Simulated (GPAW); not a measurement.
Here is a GPAW 26.7.0 calculation.

File run.py:

```python
from ase import Atoms
from ase.calculators.mixing import SumCalculator
from ase.filters import FrechetCellFilter
from ase.io import write
from ase.optimize import FIRE
from dftd3.ase import DFTD3
from gpaw import GPAW, PW

atoms = Atoms(['Pb', 'S'],
              cell=[[0.0, 2.96575, 2.96575],
                    [2.96575, 0.0, 2.96575],
                    [2.96575, 2.96575, 0.0]],
              scaled_positions=[[0.0, 0.0, 0.0],
                                [0.5, 0.5, 0.5]],
              pbc=True)

calc = GPAW(mode=PW(600),
            xc='revPBE',
            kpts={'size': (8, 8, 8), 'gamma': True},
            occupations={'name': 'fermi-dirac', 'width': 0.05},
            nbands=19,
            convergence={'density': 1e-05, 'forces': 0.0001},
            maxiter=150,
            txt='gpaw.txt')
atoms.calc = SumCalculator([calc, DFTD3(method='revpbe', damping='d3bj')])
opt = FIRE(FrechetCellFilter(atoms), trajectory='relax.traj', logfile='-')
done = opt.run(fmax=0.02, steps=60)
calc.write('gs.gpw')
write('result.traj', atoms)
print('Converged:', done)
print('Cell:', atoms.cell.cellpar().round(4))
print('Volume:', round(atoms.get_volume(), 4))
print(atoms.get_scaled_positions().round(5))
```

Potentials or basis: the program's PAW data sets (release 1.2.1) made for this functional, pw.

The run is started by

```bash
$ OMP_NUM_THREADS=1 python run.py
```

Q: Predict the space group after relaxing (to 0.05 Å).

A: Fm-3m (No. 225).

Q: What does it give for the dispersion energy per atom?

A: -0.656 eV.

Q: Predict the relaxed volume.

A: 25.76 Å³/atom.

Step by step:
| step | energy change (eV) | largest force (eV/Å) | pressure (GPa) | volume (Å³) |
| --- | --- | --- | --- | --- |
| 1 | 0.0000 | 0.0000 | -0.64 | 52.17 |
| 2 | -0.0003 | 0.0000 | -0.55 | 52.09 |
| 3 | -0.0007 | 0.0000 | -0.39 | 51.94 |
| 4 | -0.0010 | 0.0000 | -0.18 | 51.74 |
| 5 | -0.0010 | 0.0000 | 0.06 | 51.52 |

Caveat: the real-space grid changes only in steps as the cell moves.

Timing: the revPBE+D3(BJ) cell relaxation behind this (2 atoms in its input) took 77 s (wall time) on one thread of Arm Neoverse V1. The host was shared, so the time is rough.
